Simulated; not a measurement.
# Fe (Im-3m): notebook

The runs below take Fe through single point, equation of state, with LDA.

All numbers are computed with an electronic-structure code; they aren't measurements. Logs are shortened: lines on timing, memory, paths and dates and some standing lists are left out, and cuts for length are marked.

## Step 1: Starting point

The structure is cubic, space group Im-3m (No. 229). The conventional cell has a = 2.886 Å, b = 2.886 Å, c = 2.886 Å, α = 90.00°, β = 90.00°, γ = 90.00°. Fe (site symmetry m-3m) has 8 Fe at 2.50 Å as nearest neighbours.

## Step 2: Single point, LDA, collinear spin, ferromagnetic start, 11.30 Å³/atom (volume scaled by 0.94)

The input, input.yaml:

```yaml
crystal:
  lattice:
    - [-1.4135427549, 1.4135427549, 1.4135427549]
    - [1.4135427549, -1.4135427549, 1.4135427549]
    - [1.4135427549, 1.4135427549, -1.4135427549]
  atoms:
    - { symbol: Fe, position: [0.0, 0.0, 0.0], spin: 3.0 }
kpoints:
  mp_grid: { grid: [13, 13, 13] }
scf:
  occupations: { method: fermi_dirac, width: 0.05 }
hamiltonian:
  xc: lda
  pseudopotentials: { kind: all_electron, lapw: { basis_error: 0.001 } }
magnetization:
  spin_polarized: true
output:
  forces: true
  stress: true
  eigenvalues: true
```

Potentials or basis: all-electron LAPW, scalar-relativistic.

Started as:

```bash
dft run input.yaml --threads 2 --pin off --max-ram 6144MiB --backend cpu --events-out ev --progress --plain --runs-dir out
```

The log of the run:

```text
Warning: RAYON_NUM_THREADS=2 ignored (pool sized by the plan → 2); use --threads N
LAPW: plane waves up to 9.128 Å⁻¹, error target 1.0e-3 eV per atom; small_component_spin mean_spin; Fe in spheres of 1.224 Å, 16 of its electrons in bands, Dirac shells [] (how accurate: hamiltonian.pseudopotentials.lapw.basis_error, Limitations)
Engine: dft, aarch64-unknown-linux-gnu
Pseudopotentials: kind: all_electron
Pseudopotential: Fe, LAPW, valence charge 16, lapw/all_electron/scalar/gaussian/Fe, Koelling and Harmon's equation, gaussian nucleus
Functional definition: SPW92
  exchange = slater_x
  correlation = pw_c
Crystal: 1 atoms, lattice volume = 11.298 Å³
Basis set: ecut = 317.45656855530495 eV, 141 PW (Γ), exchange–correlation at level 2
Bands: 14, of which v1, the nominal top of the filled ones, is band 8 counted from 1 (7 counted from 0)
Symmetry: 48 space group operations
Space group: Im-3m (ITA 229), of the structure as read, at distance tolerance 2.2e-5 Å
Magnetic group: BNS 229.140 (UNI 1642), of the structure as read, at distance tolerance 2.2e-5 Å
k-points: 84 of 2197
Non-local potential: Fe, projectors of the file, none
Initial density: superposition of atomic densities (chi_scale 0.1, normalization cell)
Starting moments: Σ|m| = 3 μB on 1 of 1 site
Initial wavefunctions: plane waves of lowest kinetic energy (no species holds an atomic orbital)
Functional: x = slater, c = lda
iter 1 solved again at ethr=3.27e-5 eV; its pass at ethr=1.00e-1 eV (dr2=5.22e-3 eV) is discarded
SCF iter   1: F=—  HF=-34573.574930 eV  |F-HF|=—  |Δ(HF+E_count)|=         —  Δρ=4.07e-2 (↑4.07e-2 ↓3.83e-2)  dr2=5.31e-3  dr2_m=1.58e-1  M=2.166 μB ∫|m|=2.182 μB  β_m=0.30  ethr=3.27e-5  ⟨swp⟩=3.4  Hψ=18182  notcnv=0
Mixer restart at iter 1: flushing history
preconditioner: auto → none  [metal: Δε(μ)=0.007 eV  Ē_g=15.157 eV  σ=0.050 eV  W_gap=0.03  n_scr=0 (ndim 8)  ℏωp=31.2 eV  f_vac=0.000  D(μ)=1.34/eV (n_scr^D=18)]
SCF iter   2: F=—  HF=-34573.578481 eV  |F-HF|=—  |Δ(HF+E_count)|=   3.55e-3  Δρ=2.70e-2 (↑2.70e-2 ↓2.66e-2)  dr2=1.07e-3  dr2_m=7.38e-2  M=2.176 μB ∫|m|=2.201 μB  β_m=0.54  ethr=3.27e-5  ⟨swp⟩=2.3  Hψ=6507  notcnv=0
SCF iter   3: F=—  HF=-34573.626010 eV  |F-HF|=—  |Δ(HF+E_count)|=   4.75e-2  Δρ=1.15e-2 (↑1.15e-2 ↓9.10e-3)  dr2=3.18e-3  dr2_m=9.65e-3  M=2.076 μB ∫|m|=2.122 μB  β_m=0.46  ethr=6.68e-6  ⟨swp⟩=3.0  Hψ=7570  notcnv=0
iter 4 solved again at ethr=1.29e-7 eV; its pass at ethr=6.68e-6 eV (dr2=2.07e-5 eV) is discarded
SCF iter   4: F=—  HF=-34573.607935 eV  |F-HF|=—  |Δ(HF+E_count)|=   1.81e-2  Δρ=1.00e-3 (↑9.67e-4 ↓1.00e-3)  dr2=2.07e-5  dr2_m=9.20e-5  M=2.093 μB ∫|m|=2.152 μB  β_m=0.73  ethr=1.29e-7  ⟨swp⟩=2.1  Hψ=11268  notcnv=0
SCF iter   5: F=—  HF=-34573.608613 eV  |F-HF|=—  |Δ(HF+E_count)|=         —  Δρ=2.40e-4 (↑2.06e-4 ↓2.40e-4)  dr2=3.10e-7  dr2_m=5.06e-6  M=2.092 μB ∫|m|=2.154 μB  β_m=0.87  ethr=1.29e-7  ⟨swp⟩=2.7  Hψ=6192  notcnv=0
the basis was enlarged: its passes take 711.4 KiB over the memory plan, 2 of 2 planned eigensolver slots
SCF iter   6: F=—  HF=-34573.608652 eV  |F-HF|=—  |Δ(HF+E_count)|=   3.94e-5  Δρ=5.77e-5 (↑5.41e-5 ↓5.77e-5)  dr2=1.42e-8  dr2_m=3.16e-7  M=2.091 μB ∫|m|=2.154 μB  β_m=0.86  ethr=1.94e-9  ⟨swp⟩=3.0  Hψ=6660  notcnv=0
SCF iter   7: F=—  HF=-34573.608652 eV  |F-HF|=—  |Δ(HF+E_count)|=   5.95e-7  Δρ=8.22e-6 (↑8.22e-6 ↓6.73e-6)  dr2=3.40e-10  dr2_m=5.70e-9  M=2.091 μB ∫|m|=2.154 μB  β_m=0.93  ethr=8.90e-11  ⟨swp⟩=3.0  Hψ=6637  notcnv=0
SCF iter   8: F=-34573.608652 eV  HF=-34573.608652 eV  |F-HF|=2.11e-10  |Δ(HF+E_count)|=   9.59e-8  Δρ=1.90e-6 (↑1.48e-6 ↓1.90e-6)  dr2=5.27e-11  dr2_m=2.79e-10  M=2.091 μB ∫|m|=2.154 μB  ethr=2.12e-12  ⟨swp⟩=2.9  Hψ=6318  notcnv=0
SCF 1 converged in 8 iterations: F = -34573.608652 eV  dr2 = 5.27e-11
SCF converged after 8 iterations
Magnetization: 2.0913 μB (9.0456 up, 6.9544 down)
Absolute magnetization: 2.1542 μB (∫|ρ↑−ρ↓|)
Spin contamination: 0.0228 ħ² per cell (⟨S²⟩ above its minimum at these occupations)
Per-site moments (μB) at R_I (Å): [(2.1219373161561244, 1.2241639168373726)]
Free energy (F): -34573.608652 eV
Harris-Foulkes:  -34573.608652 eV  (|F-HF|=2.11e-10)
Internal energy: -34573.599249 eV  (E = F + TS)
E sigma→0 (E₀):  -34573.603950 eV
Entropy (-TS):   -0.009403 eV (-9.403 meV/atom)
Fermi energy:    18.445509 eV
--- Per-component energies (eV) ---
  E_band       = -210.356202
  E_kinetic    = 35030.186316
  E_xc         = -1460.636586
  E_electrostatic = -68143.148979  (all electrons and nuclei)
  E_smearing   = -0.009403  (= −TS)
  E_closure    = 0.000000  (closes the sum)
  E_atoms      = -34563.488450  (free atoms, spherical and without spin; not in F)
  Σ components = -34573.608652   (vs F -34573.608652, Δ=0.00e0)
  Basis errors (estimates in eV, not in F): energy 2.8e-4 per atom: plane waves 2.4e-4 (1.2e-4 summed), levels above the bands 4.8e-185, relativity 4.2e-9, radial functions 4.5e-5, core shells 6.9e-9; eigenvalues (radial functions only) 3.4e-5; not estimated: angular momenta, meshes, grids; target (lapw.basis_error) 1.0e-3; muffin-tin radii Fe 1.224 Å
--- Forces (eV/Å), atoms counted from 1 ---
  atom   1  Fe     0.00000000    -0.00000000    -0.00000000
  max |Σ_I F_I| component: 5.75e-31 eV/Å
--- Stress (GPa, compression-positive) ---
      -17.731710       0.000000       0.000000
        0.000000     -17.731710      -0.000000
        0.000000      -0.000000     -17.731710
  P = ⅓ Tr σ = -17.7317 GPa (-177.317 kbar)
--- Band table (eV; the first three rows and the last of 168) ---
  k-point 0 ↑: bands = ["-68.8360", "-35.0074", "-35.0074", "-35.0074", "9.7765", "16.1114", "16.1114", "16.1114", "17.4693", "17.4693", "42.7101", "42.7101", "42.7101", "48.3530"]
  k-point 1 ↑: bands = ["-68.8312", "-35.0328", "-35.0158", "-35.0074", "10.0225", "16.0423", "16.1042", "16.2459", "17.4012", "17.4747", "41.3795", "42.4122", "42.6100", "47.4575"]
  k-point 2 ↑: bands = ["-68.8177", "-35.1030", "-35.0391", "-35.0073", "10.7297", "15.8544", "16.0510", "16.6307", "17.2801", "17.4932", "38.4459", "41.2829", "42.3834", "45.3351"]
  k-point 83 ↓: bands = ["-66.2878", "-33.0138", "-33.0091", "-33.0091", "15.2007", "15.2143", "20.5061", "20.5061", "20.6022", "27.8674", "28.8491", "28.8491", "35.3299", "35.7952"]
```

Wall time 8 s (2 threads of Arm Neoverse V1, shared host); peak memory 0.34 GiB.

What came out:

```yaml
Free_energy: -34573.6087 eV
Pressure: -17.7 GPa
Band_gap_on_the_k_mesh: none (metal or under the smearing width)
Net_moment: 2.09 μB per cell
Absolute_moment: 2.15 μB per cell
Site_moments: Fe +2.12 μB
```

## Step 3: Single point, LDA, collinear spin, ferromagnetic start, 11.54 Å³/atom (volume scaled by 0.96)

Changes to input.yaml since step 2:

```diff
@@ -2,5 +2,5 @@
   lattice:
-    - [-1.4135427549, 1.4135427549, 1.4135427549]
-    - [1.4135427549, -1.4135427549, 1.4135427549]
-    - [1.4135427549, 1.4135427549, -1.4135427549]
+    - [-1.4234976093, 1.4234976093, 1.4234976093]
+    - [1.4234976093, -1.4234976093, 1.4234976093]
+    - [1.4234976093, 1.4234976093, -1.4234976093]
   atoms:
```

Potentials or basis: all-electron LAPW, scalar-relativistic.

Started as:

```bash
dft run input.yaml --threads 2 --pin off --max-ram 6144MiB --backend cpu --events-out ev --progress --plain --runs-dir out
```

It took 8.1 s on 2 threads of Arm Neoverse V1, shared host; peak memory 0.34 GiB.

The run converged. Its results:

| Item | Value |
| --- | --- |
| Free energy | -34573.5795 eV |
| Pressure | -21.0 GPa |
| Band gap on the k mesh | none (metal or under the smearing width) |
| Net moment | 2.12 μB per cell |
| Absolute moment | 2.19 μB per cell |
| Site moments | Fe +2.16 μB |

## Step 4: Single point, LDA, collinear spin, ferromagnetic start, 11.78 Å³/atom (volume scaled by 0.98)

Changes to input.yaml since step 3:

```diff
@@ -2,5 +2,5 @@
   lattice:
-    - [-1.4234976093, 1.4234976093, 1.4234976093]
-    - [1.4234976093, -1.4234976093, 1.4234976093]
-    - [1.4234976093, 1.4234976093, -1.4234976093]
+    - [-1.4333151444, 1.4333151444, 1.4333151444]
+    - [1.4333151444, -1.4333151444, 1.4333151444]
+    - [1.4333151444, 1.4333151444, -1.4333151444]
   atoms:
```

Started as:

```bash
dft run input.yaml --threads 2 --pin off --max-ram 6144MiB --backend cpu --events-out ev --progress --plain --runs-dir out
```

Wall time 8.6 s (2 threads of Arm Neoverse V1, shared host); peak memory 0.34 GiB.

It converged, with:

* Free energy: -34573.5458 eV
* Pressure: -23.8 GPa
* Band gap on the k mesh: none (metal or under the smearing width)
* Net moment: 2.16 μB per cell
* Absolute moment: 2.23 μB per cell
* Site moments: Fe +2.19 μB

## Step 5: Single point, LDA, collinear spin, ferromagnetic start, 12.02 Å³/atom

Changes to input.yaml since step 4:

```diff
@@ -2,5 +2,5 @@
   lattice:
-    - [-1.4333151444, 1.4333151444, 1.4333151444]
-    - [1.4333151444, -1.4333151444, 1.4333151444]
-    - [1.4333151444, 1.4333151444, -1.4333151444]
+    - [-1.443, 1.443, 1.443]
+    - [1.443, -1.443, 1.443]
+    - [1.443, 1.443, -1.443]
   atoms:
```

Started as:

```bash
dft run input.yaml --threads 2 --pin off --max-ram 6144MiB --backend cpu --events-out ev --progress --plain --runs-dir out
```

Run time: 7.8 s. Hardware: 2 threads of Arm Neoverse V1, shared host; peak memory 0.34 GiB.

Results (log left out):

```yaml
Free_energy: -34573.5083 eV
Pressure: -26.1 GPa
Band_gap_on_the_k_mesh: none (metal or under the smearing width)
Net_moment: 2.20 μB per cell
Absolute_moment: 2.28 μB per cell
Site_moments: Fe +2.24 μB
```

## Step 6: Single point, LDA, collinear spin, ferromagnetic start, 12.26 Å³/atom (volume scaled by 1.02)

Changes to input.yaml since step 5:

```diff
@@ -2,5 +2,5 @@
   lattice:
-    - [-1.443, 1.443, 1.443]
-    - [1.443, -1.443, 1.443]
-    - [1.443, 1.443, -1.443]
+    - [-1.4525565699, 1.4525565699, 1.4525565699]
+    - [1.4525565699, -1.4525565699, 1.4525565699]
+    - [1.4525565699, 1.4525565699, -1.4525565699]
   atoms:
```

Potentials or basis: all-electron LAPW, scalar-relativistic.

Started as:

```bash
dft run input.yaml --threads 2 --pin off --max-ram 6144MiB --backend cpu --events-out ev --progress --plain --runs-dir out
```

It took 7.9 s on 2 threads of Arm Neoverse V1, shared host; peak memory 0.34 GiB.

Results (log left out):

```
Free energy            : -34573.4680 eV
Pressure               : -27.6 GPa
Band gap on the k mesh : none (metal or under the smearing width)
Net moment             : 2.26 μB per cell
Absolute moment        : 2.34 μB per cell
Site moments           : Fe +2.30 μB
```

## Step 7: Single point, LDA, collinear spin, ferromagnetic start, 12.50 Å³/atom (volume scaled by 1.04)

Changes to input.yaml since step 6:

```diff
@@ -2,5 +2,5 @@
   lattice:
-    - [-1.4525565699, 1.4525565699, 1.4525565699]
-    - [1.4525565699, -1.4525565699, 1.4525565699]
-    - [1.4525565699, 1.4525565699, -1.4525565699]
+    - [-1.4619890197, 1.4619890197, 1.4619890197]
+    - [1.4619890197, -1.4619890197, 1.4619890197]
+    - [1.4619890197, 1.4619890197, -1.4619890197]
   atoms:
```

Started as:

```bash
dft run input.yaml --threads 2 --pin off --max-ram 6144MiB --backend cpu --events-out ev --progress --plain --runs-dir out
```

Run time: 7.5 s. Hardware: 2 threads of Arm Neoverse V1, shared host; peak memory 0.34 GiB.

Results (log left out):

| Property | Result |
| --- | --- |
| Free energy | -34573.4256 eV |
| Pressure | -28.8 GPa |
| Band gap on the k mesh | none (metal or under the smearing width) |
| Net moment | 2.33 μB per cell |
| Absolute moment | 2.41 μB per cell |
| Site moments | Fe +2.37 μB |

## Step 8: Single point, LDA, collinear spin, ferromagnetic start, 12.74 Å³/atom (volume scaled by 1.06)

Changes to input.yaml since step 7:

```diff
@@ -2,5 +2,5 @@
   lattice:
-    - [-1.4619890197, 1.4619890197, 1.4619890197]
-    - [1.4619890197, -1.4619890197, 1.4619890197]
-    - [1.4619890197, 1.4619890197, -1.4619890197]
+    - [-1.4713013028, 1.4713013028, 1.4713013028]
+    - [1.4713013028, -1.4713013028, 1.4713013028]
+    - [1.4713013028, 1.4713013028, -1.4713013028]
   atoms:
```

Started as:

```bash
dft run input.yaml --threads 2 --pin off --max-ram 6144MiB --backend cpu --events-out ev --progress --plain --runs-dir out
```

Run time: 7.5 s. Hardware: 2 threads of Arm Neoverse V1, shared host; peak memory 0.34 GiB.

The run converged. Its results:

```
Free energy            : -34573.3817 eV
Pressure               : -29.8 GPa
Band gap on the k mesh : none (metal or under the smearing width)
Net moment             : 2.39 μB per cell
Absolute moment        : 2.47 μB per cell
Site moments           : Fe +2.43 μB
```

## Step 9: Equation of state, LDA, collinear spin, ferromagnetic start

Potentials or basis: all-electron LAPW, scalar-relativistic.

This step only gathers the single runs of the series.

Results:

```
Equilibrium volume : 10.53 Å³/atom (rough: see the caveat)
Bulk modulus       : 324 GPa (rough)
```

Energy against volume, from the lowest point:
```
volume (Å³/atom)  energy (meV/atom)
          11.298               0.00
          11.538              29.12
          11.778              62.81
          12.019             100.30
          12.259             140.64
          12.499             183.02
          12.740             226.99
```

Caveat: the fit is doubtful: noisy points or a state that changes with volume; the minimum lies near or beyond the end of the volumes run.
